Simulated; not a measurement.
Set up this calculation, as the native input.

- Task: band structure
- Functional: PBE
- Potentials or basis: all-electron LAPW, scalar-relativistic
- Cutoff: 247 eV (chosen from the basis error)
- Basis error allowed: 0.001 eV/atom
- k mesh: 9 × 9 × 9
- Occupations: fermi-dirac, width 0.05 eV
- Spin: no spin polarisation

AlIr:

```
CELL_PARAMETERS angstrom
2.99455 0.00000 0.00000
0.00000 2.99455 0.00000
0.00000 0.00000 2.99455
ATOMIC_POSITIONS crystal
Ir 0.50000 0.50000 0.50000
Al 0.00000 0.00000 0.00000
```

The cell comes from a database or a generator and needn't be the stable form of this composition.

These files were run (other wordings do the same):

input.yaml

```yaml
crystal:
  lattice:
    - [2.99455485, 0.0, 0.0]
    - [0.0, 2.99455485, 0.0]
    - [0.0, 0.0, 2.99455485]
  atoms:
    - { symbol: Ir, position: [0.5, 0.5, 0.5] }
    - { symbol: Al, position: [0.0, 0.0, 0.0] }
kpoints:
  mp_grid: { grid: [9, 9, 9] }
  band_path:
    path:
      - [0.0, 0.0, 0.0]
      - [0.0, 0.5, 0.0]
      - [0.5, 0.5, 0.0]
      - [0.0, 0.0, 0.0]
      - [0.5, 0.5, 0.5]
      - [0.0, 0.5, 0.0]
    npoints: 12
scf:
  occupations: { method: fermi_dirac, width: 0.05 }
hamiltonian:
  xc: pbe
  pseudopotentials: { kind: all_electron, lapw: { basis_error: 0.001 } }
output:
  forces: true
  stress: true
  eigenvalues: true
```

Potentials or basis: all-electron LAPW, scalar-relativistic.

Launch:

```console
$ dft run input.yaml --threads 1 --pin off --max-ram 3072MiB --backend cpu --events-out ev --progress --plain --runs-dir out
```

It gave:

- Pressure: 4.9 GPa
- Band gap along the path: none (metal or under the smearing width)

Caveat: spin-orbit coupling is left out, which moves the levels of the heavy elements.

Wall time 18 s on 1 thread of Intel(R) Xeon(R) Processor @ 2.70GHz, on a shared host, peak memory 0.33 GiB.
